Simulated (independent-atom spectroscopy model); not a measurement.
Simulated survey. Each area is atoms × Dirac-Hartree-Slater cross section × dipole angular factor (unpolarised light) × TPP-2M mean free path, with flat transmission and tabulated elemental binding energies, so there are no chemical shifts. The TPP-2M gap parameter is set to 0, which shortens the paths if the solid is an insulator. At this photon energy non-dipole terms are ignored and TPP-2M is extrapolated. Listed are full shells bound by more than 14 eV, with kinetic energy above 150 eV and area above 1 % of the strongest (a doublet is listed only if both partners pass the cuts on binding and kinetic energy, and then whole if its stronger partner passes 1 %); Auger lines and the 2s levels of N, O and F are left out, and shallow levels are bands in real solids. Conditions: photon energy 5414.7 eV, 90° between source and analyser; density 5.28 g/cm³.

Q: Which composition gives this spectrum?

| binding energy (eV) | relative intensity |
| --- | --- |
| 20.1 | 2.2 |
| 21.6 | 1.2 |
| 38.9 | 2.8 |
| 42.2 | 2.6 |
| 74.1 | 4.3 |
| 134.2 | 2.8 |
| 136.0 | 2.0 |
| 270.0 | 18.5 |
| 280.3 | 10.1 |
| 358.7 | 18.1 |
| 532.0 | 23.0 |
| 574.1 | 13.0 |
| 583.8 | 6.9 |
| 696.0 | 28.2 |
| 1940.0 | 100.0 |
| 2007.0 | 53.7 |
| 2216.0 | 71.2 |

In this model the signal per atom, relative to the largest, is 1.00 for the peak at 1940.0, 0.282 for the peak at 696.0, 0.0767 for the peak at 532.0.

A. Sr₃Cr₂O₈
B. SrCrO₃
C. Sr₄Cr₃O₁₀
D. Sr₂CrO₄

A: B. Assignments: 20.1 Sr 4p3/2, 21.6 Sr 4p1/2, 38.9 Sr 4s, 42.2 Cr 3p, 74.1 Cr 3s, 134.2 Sr 3d5/2, 136.0 Sr 3d3/2, 270.0 Sr 3p3/2, 280.3 Sr 3p1/2, 358.7 Sr 3s, 532.0 O 1s, 574.1 Cr 2p3/2, 583.8 Cr 2p1/2, 696.0 Cr 2s, 1940.0 Sr 2p3/2, 2007.0 Sr 2p1/2, 2216.0 Sr 2s. Intensity over signal per atom gives Sr 100.0/1.00 ≈ 100, Cr 28.2/0.282 ≈ 100, O 23.0/0.0767 ≈ 300, in the ratio 1 : 1 : 3.
